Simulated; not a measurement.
BaO2:

```xyz
3
Lattice="-1.9008 1.9008 3.3893 1.9008 -1.9008 3.3893 1.9008 1.9008 -3.3893" Properties=species:S:1:pos:R:3 pbc="T T T"
Ba    0.0000    0.0000    0.0000
O     0.0000    0.0000    4.1302
O     0.0000    0.0000    2.6484
```

Below is the output of the program for this cell. Logs are shortened: lines on timing, memory, paths and dates and some standing lists are left out, and cuts for length are marked.

```text
Warning: output.stress: scf.convergence.dr2_threshold = 1e-7 eV (the SCF's general default) is looser than the 3e-10 eV advised for a printed stress (1e-10 eV for each atom of the cell: 3). What an SCF threshold leaves in a stress goes as its square root, and in the free energy as the threshold itself, and one threshold admits the most on a small cell: of the crystals measured, under no hybrid functional and no lock of the moments, on runs that ended without the residual-converged pass, on stresses that held no estimate of that error, the worst erred by over 100 MPa in a component at 1e-7 eV an atom and by under 5 at 1e-10. Set scf.convergence.dr2_threshold to 3e-10 eV or tighter. The threshold is an SCF's pass mark: one that does not reach it within its budget of iterations ends unconverged, or closes short of it on a stop that the run arms, and scf.convergence.dr2_threshold's page says what that costs each kind of run
Warning: output.stress: scf.exx.energy_threshold = 1e-6 eV is looser than the 3e-8 eV advised for a stress under a hybrid functional (1e-8 eV for each atom of the cell: 3). Every SCF of the exchange loop can meet its threshold on dr2 while the loop round them stops early: no threshold on dr2 bounds what that leaves in the stress. Set scf.exx.energy_threshold to 3e-8 eV or tighter. The threshold is the loop's pass mark: a loop that does not reach it within its budget of cycles ends unconverged, and scf.exx.energy_threshold's page has the law
Warning: RAYON_NUM_THREADS=2 ignored (pool sized by the plan → 2); use --threads N
Engine: dft, aarch64-unknown-linux-gnu
Pseudopotentials: kind: paw
Pseudopotential: Ba, paw, valence charge 10, recommended cutoff 420 eV (normal), Ba.paw
Pseudopotential: O, paw, valence charge 6, recommended cutoff 420 eV (normal), O.paw
Functional definition: unnamed
  parameter a_1 = 0.5
  parameter omega_1 = 0.2078699/angstrom
  exchange = pbe_x + (-a_1)*pbe_x_sr(omega_1) + a_1*exact_x_sr(omega_1)
  correlation = pbe_c
Crystal: 3 atoms, lattice volume = 48.983 Å³
Basis set: ecut = 420 eV, 959 PW (Γ), exchange–correlation on 60×60×60 points (8 copies of the dense FFT grid, shifted against one another)
Bands: 15, of which v1, the nominal top of the filled ones, is band 11 counted from 1 (10 counted from 0)
Symmetry: 16 space group operations
Space group: I4/mmm (ITA 139), of the structure as read, at distance tolerance 3.7e-5 Å
k-points: 30 of 216
Non-local potential: Ba, projectors of the file, l = 0: 3, l = 1: 2, l = 2: 2, l = 3: 2
Non-local potential: O, projectors of the file, l = 0: 2, l = 1: 2, l = 2: 1
PAW form: soft (Blöchl's): semilocal exchange-correlation on the pseudo side does not see the compensation charge
PAW frozen core: Ba, regenerated for the run's functional, and the local potential with it (the file was generated under x = pbe(κ = 0.804, μ = 0.2195149727645171), c = pbe(β = 0.06672455060314922))
[... 51 lines left out ...]
hybrid SCF converged: 3 outer / 16 inner (+2 warm-up), last move |dexx| = 2.91e-8 eV, tail = 6.33e-9 eV
Stability not checked: this state was not tested for a lower state beside it, because the functional holds exact exchange (a hybrid, or Hartree-Fock), whose exchange loop this test does not read (fock_operator; see scf.lower_state_search)
Free energy (F): -7093.869924 eV
Frozen-core exchange: fock
Harris-Foulkes:  -7093.869924 eV  (|F-HF|=1.33e-9)
Internal energy: -7093.869924 eV  (E = F + TS)
E sigma→0 (E₀):  -7093.869924 eV
Fermi energy:    9.112379 eV
--- Per-component energies (eV) ---
  E_band       = -98.700629
  E_kinetic    = 522.601958
  E_local      = -956.067783  (includes V_loc(G=0)·N_el)
  E_nonlocal   = 148.563219
  E_hartree    = 347.365921
  E_xc         = -192.046387
  E_vxc        = -194.355412  (∫ρ·V_xc dr)
  E_exx        = -115.144325  (= α·E_x^exact, valence–valence)
  E_paw        = -5560.086024  (= ΣΔE_a)
  E_vpaw       = -83.890663  (= ΣTr[D̂ρ^β])
  E_aug_tail   = 0.004715  (compensation charges beyond the density's cutoff)
  E_ewald      = -1288.653188
  E_core_change = -0.408034  (= ΣΔE_core)
  E_smearing   = -0.000000  (= −TS)
  E_closure    = 0.000004  (closes the sum)
  Σ components = -7093.869924   (vs F -7093.869924, Δ=0.00e0)
--- Forces (eV/Å), atoms counted from 1 ---
  atom   1  Ba     0.00000000     0.00000000    -0.00000000
  atom   2  O      0.00000000    -0.00000000    -1.39735491
  atom   3  O      0.00000000    -0.00000000     1.39735491
  max |Σ_I F_I| component: 1.30e-18 eV/Å
--- Stress (GPa, compression-positive) ---
       -1.028567       0.000000       0.000000
        0.000000      -1.028567       0.000000
        0.000000       0.000000      -5.419233
  P = ⅓ Tr σ = -2.4921 GPa (-24.921 kbar)
--- Band table (eV; the first three rows and the last of 30) ---
  k-point 0: bands = ["-22.3844", "-17.2269", "-10.4344", "-4.8997", "-4.8997", "-4.8455", "0.4455", "2.4085", "2.4085", "5.1065", "5.1065", "13.1044", "14.5283", "16.8183", "17.3961"]
  k-point 1: bands = ["-22.2329", "-17.4102", "-10.5177", "-5.1868", "-4.8451", "-4.6994", "0.5742", "1.4547", "2.4989", "4.8074", "5.6339", "14.3842", "15.7189", "16.6682", "16.7567"]
  k-point 2: bands = ["-21.9552", "-17.6092", "-10.7111", "-5.7208", "-5.6173", "-4.6843", "0.9202", "1.8710", "2.7482", "4.2625", "6.1549", "16.3199", "16.4260", "16.7636", "17.1242"]
  k-point 29: bands = ["-22.0912", "-17.4403", "-11.5481", "-5.2646", "-5.2646", "-4.1841", "1.5701", "2.4884", "2.4884", "6.3362", "6.3362", "11.8021", "15.4661", "15.9805", "18.2252"]
```

**Question.** Write the input and the command behind it.

**Answer.** Single point with HSE06 form with a typed share of exact exchange, no spin polarisation. The files as run (others can give the same):

input.yaml
```yaml
crystal:
  lattice:
    - [-1.9008, 1.9008, 3.3893]
    - [1.9008, -1.9008, 3.3893]
    - [1.9008, 1.9008, -3.3893]
  atoms:
    - { symbol: Ba, position: [0.0, 0.0, 0.0] }
    - { symbol: O, position: [0.6093, 0.6093, 0.0] }
    - { symbol: O, position: [0.3907, 0.3907, 0.0] }
hamiltonian:
  xc:
    exchange: pbe
    correlation: pbe
    exx: { coeff: 0.5, omega: 0.2078699 }
  pseudopotentials: { kind: paw }
kpoints:
  mp_grid: { grid: [6, 6, 6] }
scf:
  occupations: { method: fermi_dirac, width: 0.05 }
output:
  forces: true
  stress: true
  eigenvalues: true
```

Potentials or basis: built-in PAW.
The run is started by
```sh
$ dft run input.yaml --threads 2 --pin off --max-ram 5632MiB --backend cpu --events-out ev --progress --plain --runs-dir out
```

Caveat: spin-orbit coupling is left out, which moves the levels of the heavy elements; the PAW data sets come from PBE, with cores solved anew for the run's functional, which leaves a small shift of forces and pressure; forces of over 1 eV/Å show positions far from the minimum, so gaps and moduli don't describe the material at rest; the thresholds are loose for stress.

Run time: the run behind this (3 atoms in its input) took 31 s of wall time on 2 threads of Arm Neoverse V2, with a peak memory of 1.6 GiB. The host was shared, so the time is rough. The program was a development build.
